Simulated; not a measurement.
A plane-wave DFT run (scalar-relativistic PAW potentials unless the input names others): input and command.

```yaml
crystal:
  lattice:
    - [10.1, 0.0, 0.0]
    - [0.0, 9.3, 0.0]
    - [0.0, 0.0, 4.4081455355]
  atoms:
    - { symbol: "Y", position: [0.4441734356, 0.5, 0.0], spin: 1.5 }
    - { symbol: S, position: [0.5558265644, 0.5, 0.5], spin: 0.5 }
basis:
  ecutwfc: 420
kpoints:
  mp_grid: { grid: [1, 1, 15] }
hamiltonian:
  xc: pbesol
scf:
  max_iter: 60
output:
  forces: true
  eigenvalues: true
  stress: true
magnetization:
  spin_polarized: true
```

```bash
dft run input.yaml --threads 2 --pin off --max-ram 5120MiB --backend cpu --events-out ev --progress --plain --runs-dir out
```

**Question.** What is wrong with this input?

**Answer.** The program refuses it, because of no occupation method (scf.occupations: {"method": "gaussian", "width": 0.05} → not typed). With the sound run's settings it is accepted.

Abridged log:
```
Error: YAML parse error: `scf.occupations.method` is required: fixed only where the cell keeps a band gap throughout the run, explicit beside scf.occupations.values (under evaluate: without them), else a smearing such as fermi_dirac (scf.occupations.width is optional; its entry in the input reference gives the default)
```